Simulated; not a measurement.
An input (plane waves, PAW) for YbCu₄Au that has something wrong with it:

```yaml
crystal:
  lattice:
    - [0.0, 3.5703601787, 3.5703601787]
    - [3.5703601787, 0.0, 3.5703601787]
    - [3.5703601787, 3.5703601787, 0.0]
  atoms:
    - { symbol: Au, position: [0.25, 0.25, 0.25] }
    - { symbol: Cu, position: [0.6243952872, 0.1268141384, 0.6243952872] }
    - { symbol: Cu, position: [0.6243952872, 0.6243952872, 0.1268141384] }
    - { symbol: Cu, position: [0.6243952872, 0.6243952872, 0.6243952872] }
    - { symbol: Cu, position: [0.1268141384, 0.6243952872, 0.6243952872] }
    - { symbol: Yb, position: [0.0, 0.0, 0.0] }
basis:
  ecutwfc: 420
  ecutrho_ratio: 4
kpoints:
  mp_grid: { grid: [8, 8, 8] }
hamiltonian:
  xc: pbe
scf:
  max_iter: 50
output:
  forces: true
  stress: true
```

Launched as:
```sh
dft run input.yaml --threads 4 --pin off --max-ram 7168MiB --backend cpu --events-out ev --progress --plain --runs-dir out
```

Q: What is wrong with it?

A: No occupation method. Against the sound input: scf.occupations: {"method": "gaussian", "width": 0.05} → null (the cap on iterations is only a precaution).

What the program printed:

```
Error: YAML parse error: `scf.occupations.method` is required: fixed only where the cell keeps a band gap throughout the run, explicit beside scf.occupations.values (under evaluate: without them), else a smearing such as fermi_dirac (scf.occupations.width is optional; its entry in the input reference gives the default)
```

The input was refused before any iteration. It ran for 0.03 s on 4 threads of Arm Neoverse V2, with other jobs on the host, peak memory 0.022 GiB. The run before the change (PBE, 420 eV, 8×8×8 mesh) gave:

| run | P (GPa) | gap on the mesh (eV) | cell moment (μB) | largest force component (eV/Å) |
| --- | --- | --- | --- | --- |
| sound | 0.0 | metal | – | 0.001 |

The chain of runs began from a structure of the Materials Project database, expanded in volume; all values here are this work's own. Such entries can be computed or ordered models and not known phases.

Of that run: Without a U the 4f levels of Yb lie too near the Fermi level, so their share of the states there, and what hangs on it, is overstated. Spin polarisation wasn't allowed in this run, so with an open shell this may not be the ground state.
